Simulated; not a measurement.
# HfBrN: the cost of one run

Program: an electronic-structure code. Level of theory: DFT PBEsol, scalar-relativistic, plane waves, PAW. These are calculated values, not measurements.

## (1) The starting structure

Symmetry: Pmmn, No. 59, orthorhombic system. The conventional cell has a = 3.561 Å, b = 4.117 Å, c = 8.644 Å, α = 90.00°, β = 90.00°, γ = 90.00°. Hf (site symmetry mm2) has 4 N at 2.12 to 2.16 Å and 2 Br at 2.73 Å as nearest neighbours. Br (site symmetry mm2) is surrounded by 2 Hf at 2.73 Å. N (site symmetry mm2) has 4 Hf at 2.12 to 2.16 Å as nearest neighbours.

Structure file:

```cif
data_structure
_symmetry_space_group_name_H-M 'Pmmn:1'
_symmetry_Int_Tables_number 59
_cell_length_a 3.5609
_cell_length_b 4.1165
_cell_length_c 8.6440
_cell_angle_alpha 90.000
_cell_angle_beta 90.000
_cell_angle_gamma 90.000
_cell_volume 126.71
loop_
_atom_site_label
_atom_site_type_symbol
_atom_site_symmetry_multiplicity
_atom_site_Wyckoff_symbol
_atom_site_fract_x
_atom_site_fract_y
_atom_site_fract_z
_atom_site_occupancy
Hf1 Hf 2 b 0.00000 0.50000 0.10000 1
Br1 Br 2 a 0.50000 0.50000 0.33930 1
N1 N 2 a 0.50000 0.50000 0.95900 1
```

Source of the structure: the Crystallography Open Database.

## (2) A first look at the start

input.yaml

```yaml
crystal:
  lattice:
    - [3.5609, 0.0, 0.0]
    - [0.0, 4.1165, 0.0]
    - [0.0, 0.0, 8.644]
  atoms:
    - { symbol: Hf, position: [0.0, 0.5, 0.1] }
    - { symbol: Hf, position: [0.5, 0.0, 0.9] }
    - { symbol: Br, position: [0.5, 0.5, 0.3393] }
    - { symbol: Br, position: [0.0, 0.0, 0.6607] }
    - { symbol: "N", position: [0.5, 0.5, 0.959] }
    - { symbol: "N", position: [0.0, 0.0, 0.041] }
basis:
  ecutwfc: 420
kpoints:
  mp_grid: { grid: [6, 4, 2] }
hamiltonian:
  xc: pbesol
scf:
  occupations: { method: gaussian, width: 0.1 }
output:
  forces: true
  stress: true
  eigenvalues: true
```

Run with:

```bash
> dft run input.yaml --threads 4 --pin off --max-ram 5120MiB --backend cpu --events-out ev --progress --plain --runs-dir out
```

**Question.** How long does this run take on 4 threads of Arm Neoverse N1, shared host, and how much memory does it need?

About 4.5 s, with a peak of 0.53 GiB.
